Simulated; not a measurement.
**TaRu: how the settings move a single-point run**

Question: which choices in the input matter for TaRu?

Method: reference: DFT, PBE, all-electron LAPW, scalar-relativistic.

**1. The system as given**

Symmetry: P4/mmm, No. 123, tetragonal system. The conventional cell has a = 2.991 Å, b = 2.991 Å, c = 3.320 Å, α = 90.00°, β = 90.00°, γ = 90.00°. Ta (site symmetry 4/mmm) is surrounded by 8 Ru at 2.69 Å and 4 Ta at 2.99 Å. Ru (site symmetry 4/mmm) is surrounded by 8 Ta at 2.69 Å and 4 Ru at 2.99 Å.

As a file:

```cif
data_structure
_symmetry_space_group_name_H-M 'P4/mmm'
_symmetry_Int_Tables_number 123
_cell_length_a 2.9912
_cell_length_b 2.9912
_cell_length_c 3.3204
_cell_angle_alpha 90.000
_cell_angle_beta 90.000
_cell_angle_gamma 90.000
_cell_volume 29.71
loop_
_atom_site_label
_atom_site_type_symbol
_atom_site_symmetry_multiplicity
_atom_site_Wyckoff_symbol
_atom_site_fract_x
_atom_site_fract_y
_atom_site_fract_z
_atom_site_occupancy
Ta1 Ta 1 d 0.50000 0.50000 0.50000 1
Ru1 Ru 1 a 0.00000 0.00000 0.00000 1
```

**2. The reference run**

Contents of input.yaml:

```yaml
crystal:
  lattice:
    - [2.9912065577, 0.0, 0.0]
    - [0.0, 2.9912065577, 0.0]
    - [0.0, 0.0, 3.3204058382]
  atoms:
    - { symbol: Ta, position: [0.5, 0.5, 0.5] }
    - { symbol: Ru, position: [0.0, 0.0, 0.0] }
kpoints:
  mp_grid: { grid: [11, 11, 10] }
scf:
  occupations: { method: fermi_dirac, width: 0.05 }
hamiltonian:
  xc: pbe
  pseudopotentials: { kind: all_electron, lapw: { basis_error: 0.0005 } }
output:
  forces: true
  stress: true
  eigenvalues: true
```

Command:

```
dft run input.yaml --threads 1 --pin off --max-ram 2048MiB --backend cpu --events-out ev --progress --plain --runs-dir out
```

**3. Changing settings: mp_grid.shift [0.5, 0.5, 0.5], preconditioner kerker**

input.yaml, as its differences from that of step 2:

```diff
@@ -9,5 +9,6 @@
 kpoints:
-  mp_grid: { grid: [11, 11, 10] }
+  mp_grid: { grid: [11, 11, 10], shift: [0.5, 0.5, 0.5] }
 scf:
   occupations: { method: fermi_dirac, width: 0.05 }
+  mixing: { preconditioner: kerker }
 hamiltonian:
```

Q: Predict the outcome of this session. Wanted: for each run, ending; energy change; pressure; gap; force.

As calculated:

```
                                                    run     ending  energy change  pressure (GPa)  gap (eV)  force (eV/Å)  cycles  time
                                              reference  converged              0            22.0      0.00          0.00      12  81 s
1: mp_grid.shift [0.5, 0.5, 0.5], preconditioner kerker  converged  -7.4 meV/atom            21.6      0.00          0.00      11  66 s
```

Residual by cycle in the longest SCF loop of each run; runs are numbered as in the table. The quantity is the density residual dr2, in eV.

```
cycle  reference    run 1
    1       1.13      1.1
    2       2.72     2.59
    3      0.144    0.111
    4     0.0224   0.0306
    5    0.00778  0.00814
    6    0.00338  0.00207
    7    0.00166   3.7e-4
    8     2.7e-5   3.0e-5
    9     4.4e-6   2.3e-6
   10     6.6e-6   1.0e-6
   11     6.7e-7   1.0e-7
   12     4.5e-8        -
```

**Reading.** Changing the k-point mesh and mixing moves the energy by -7.4 meV/atom, and the pressure goes from 22.0 to 21.6 GPa. The energy is not variational in the mesh, so the sign tells nothing. Of the settings changed, the mesh is the one that moves energies this far. The structure is not at rest: the sound run finds 22 GPa, so these are no properties of the relaxed crystal. 

Cost: of two timed runs behind this (inputs of 2 atoms), the shorter needed 66 s of wall time and the longer 81 s, on one thread of Arm Neoverse V1. The hosts were shared, and the program was a development build.
